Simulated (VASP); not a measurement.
The system is Mn3AlN.

```
CELL_PARAMETERS angstrom
3.76964 0.00000 0.00000
0.00000 3.76964 0.00000
0.00000 0.00000 3.76964
ATOMIC_POSITIONS crystal
Mn 0.00000 0.00000 0.50000
Mn 0.00000 0.50000 0.00000
Mn 0.50000 0.00000 0.00000
Al 0.50000 0.50000 0.50000
N 0.00000 0.00000 0.00000
```

The cell comes from a database or a generator and needn't be the stable form of this composition.

```yaml
Program: VASP 6.6.1
Task: single point
Functional: PBE
Potentials_or_basis: VASP PAW PBE potentials, release 64 (Mn_pv, Al, N)
Cutoff: 520 eV
k_mesh: 7 × 7 × 7
Occupations: fermi-dirac, width 0.05 eV
Spin: collinear spin, ferromagnetic start
Starting_moments: "[4.0, 4.0, 4.0, 0.0, 0.0] μB"
```

On this cell: pressure -0.7 GPa; largest force zero by symmetry; net moment 2.93 μB per cell; site moments Mn +1.02; Al -0.05; N -0.08 μB; band gap on the k mesh none (metal or under the smearing width).

The same run follows on a disturbed copy (atoms moved at random, drawn with an rms of 0.05 Å):

```xyz
5
Lattice="3.7696 0.0000 0.0000 0.0000 3.7696 0.0000 0.0000 0.0000 3.7696" Properties=species:S:1:pos:R:3 pbc="T T T"
Mn   -0.0434   -0.0453    1.8644
Mn   -0.0219    1.8387    0.0067
Mn    1.8924   -0.0435   -0.0322
Al    1.9353    1.8930    1.8556
N    -0.0076   -0.0059   -0.0392
```

Task: What does the disturbed cell give?

Result: The energy (extrapolated to zero smearing) moves by +10.6 meV/atom; pressure -0.2 GPa; largest force 0.664 eV/Å; net moment 2.91 μB per cell; site moments Mn +1.01, +1.02; Al -0.05; N -0.08 μB; band gap on the k mesh none (metal or under the smearing width).

Forces in eV/Å, atoms in the order of the input:
```
Mn   0.413  0.152 -0.203
Mn   0.246  0.557 -0.214
Mn  -0.363  0.129  0.083
Al  -0.559 -0.348  0.084
N    0.264 -0.491  0.250
```

Stress tensor (GPa, compression positive):
```
-0.25  0.27 -0.18
 0.27  0.10  0.07
-0.18  0.07 -0.35
```

Caveats: the moment fell far below its start of 4 μB, so a state of higher moment may lie lower in energy; only a ferromagnetic start was run, and an antiferromagnetic order may lie lower in energy.

Of two timed runs behind this (PBE single point; inputs of 5 atoms), the shorter needed 40 s of wall time and the longer 7.3 min, on one MPI rank of AMD EPYC 9R45 (Zen 5). Launch command: `mpirun -np 1 vasp_std > vasp.out`. The hosts were shared with other jobs, which can slow a run.
